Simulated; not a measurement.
# Pt: one input, then a changed one

The geometry is COD entry 9012957, unchecked; take it as a test cell. It is an old determination, and later ones may differ.

First run: DFT, PBE, all-electron LAPW, scalar-relativistic.

Command: `dft run input.yaml --threads 1 --pin off --max-ram 2048MiB --backend cpu --events-out ev --progress --plain --runs-dir out` The run took about 28 s on 1 thread of a shared machine.

```yaml
crystal:
  lattice:
    - [0.0, 1.9579, 1.9579]
    - [1.9579, 0.0, 1.9579]
    - [1.9579, 1.9579, 0.0]
  atoms:
    - { symbol: Pt, position: [0.0, 0.0, 0.0] }
kpoints:
  mp_grid: { grid: [18, 18, 18] }
  band_path:
    path:
      - [0.0, 0.0, 0.0]
      - [0.5, 0.0, 0.5]
      - [0.625, 0.25, 0.625]
      - [0.375, 0.375, 0.75]
      - [0.0, 0.0, 0.0]
      - [0.5, 0.5, 0.5]
      - [0.5, 0.25, 0.75]
      - [0.5, 0.0, 0.5]
    npoints: 8
scf:
  occupations: { method: fermi_dirac, width: 0.03 }
hamiltonian:
  xc: pbe
  pseudopotentials: { kind: all_electron, lapw: { basis_error: 0.00025 } }
output:
  forces: true
  stress: true
  eigenvalues: true
  populations: true
  dos: { projected: true, de: 0.2, e_range: [-14, 8] }
```

Result: converged; pressure 11.38 GPa; no gap on the k mesh; 8 SCF iterations.

Spin–orbit coupling is left out, though it moves levels of the heavy atoms by tenths of an eV or more.

The input is then changed:

```diff
@@ -22,5 +22,5 @@
   occupations: { method: fermi_dirac, width: 0.03 }
 hamiltonian:
-  xc: pbe
+  xc: r2scan
   pseudopotentials: { kind: all_electron, lapw: { basis_error: 0.00025 } }
 output:
@@ -29,4 +29,3 @@
   eigenvalues: true
   populations: true
-  dos: { projected: true, de: 0.2, e_range: [-14, 8] }
```

**Question.** Predict the outcome of the changed run.

**Answer.** It converged; pressure 5.37 GPa; no gap on the k mesh; 9 SCF iterations.
